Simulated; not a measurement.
Starting structure of a cell relaxation (symmetry kept):

```xyz
6
Lattice="4.6130 0.0000 0.0000 -2.3065 3.9950 0.0000 0.0000 0.0000 8.8960" Properties=species:S:1:pos:R:3 pbc="T T T"
Ba    0.0000    0.0000    0.0000
Ba    0.0000    0.0000    4.4480
Ag    0.0000    2.6633    6.6720
Ag    2.3065    1.3317    2.2240
As    0.0000    2.6633    2.2240
As    2.3065    1.3317    6.6720
```

Theory: DFT PBE, scalar-relativistic, plane waves, PAW.

Plane waves to 420 eV, a k mesh through Γ of 9×9×4 on the computed 6-atom cell and Gaussian smearing (0.10 eV); no spin polarisation.

Q: What does it relax to?

A: The volume goes up by 1.03 Å³/atom to 28.35 Å³/atom, and the energy falls by 5.3 meV/atom. Final structure:
```cif
data_structure
_symmetry_space_group_name_H-M 'P6_3/mmc'
_symmetry_Int_Tables_number 194
_cell_length_a 4.6549
_cell_length_b 4.6549
_cell_length_c 9.0650
_cell_angle_alpha 90.000
_cell_angle_beta 90.000
_cell_angle_gamma 120.000
_cell_volume 170.10
loop_
_atom_site_label
_atom_site_type_symbol
_atom_site_symmetry_multiplicity
_atom_site_Wyckoff_symbol
_atom_site_fract_x
_atom_site_fract_y
_atom_site_fract_z
_atom_site_occupancy
Ba1 Ba 2 a 0.00000 0.00000 0.00000 1
Ag1 Ag 2 d 0.33333 0.66667 0.75000 1
As1 As 2 c 0.33333 0.66667 0.25000 1
```

Cost: 1 run of about 1.7 core-minutes, on Arm Neoverse V1 (shared hosts).